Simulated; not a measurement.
Runs of the program on GeSe. It takes space group Fm-3m (No. 225, cubic). Conventional cell: a = 5.617 Å, b = 5.617 Å, c = 5.617 Å, α = 90.00°, β = 90.00°, γ = 90.00°. Se (site symmetry m-3m) is surrounded by 6 Ge at 2.81 Å. Ge (site symmetry m-3m) is surrounded by 6 Se at 2.81 Å. Measurements of this composition are mostly on another form, of space group No. 62.

| task | level | spin | cell | cutoff (eV) | points for each segment of the path | gap on the mesh (eV) | pressure (GPa) | relaxed volume (Å³/atom) |
| --- | --- | --- | --- | --- | --- | --- | --- | --- |
| relaxation of cell and atoms | HSE03 | off | relaxed | 420 | - | - | 0.0 | 21.93 |
| single point | PBEsol0 | off | as given | 420 | - | 0.72 | (a) | - |
| band structure | HSEsol | off | as given | 420 | 4 | - | -2.4 | - |
| single point | r2SCAN0 | off | as given | 500 | - | (c) | -0.1 | - |
| single point | PBE0 | off | as given | 420 | - | 0.77 | 0.4 | - |
| single point | PBE0 | SOC, no magnetisation | as given | 420 | - | 0.74 | 0.4 | - |
| relaxation of cell and atoms | HSEsol | off | relaxed | 420 | - | (b) | 0.0 | 21.00 |
| band structure | HSE06 | off | as given | 420 | 4 | - | -0.1 | - |

Alike in all rows: potentials or basis built-in PAW; k mesh 4 × 4 × 4; smearing fermi-dirac 0.05 eV; the mesh is coarse, so values aren't converged.

Fill in the values left out.

(a) -1.9; (b) 0.26; (c) 0.85.

Caveats: all runs use coarse meshes; the PAW data sets come from PBE, with cores solved anew for the run's functional, which leaves a small shift of forces and pressure; the thresholds are loose for stress (some runs); the plane-wave basis is chosen anew once the cell has moved, so the energies of steps on either side of that aren't comparable (some runs).

A k mesh can miss the band edges, and rows without SOC leave out spin-orbit coupling on Ge, Se.

Cost: 8 timed runs behind this (inputs of 2 atoms) took 12 to 87 s of wall time each (median 30 s), on one NVIDIA H100 GPU, with 2 threads of AMD EPYC 7R13 (Zen 3). For example: r2SCAN0 single point, 12 s; PBEsol0 single point, 15 s; HSE06 band structure, 22 s; HSE03 cell relaxation, 38 s; HSEsol cell relaxation, 73 s; PBE0 single point with spin-orbit coupling, 87 s. This isn't a like-for-like benchmark. The hosts were shared, so the times are rough. The program was a development build.
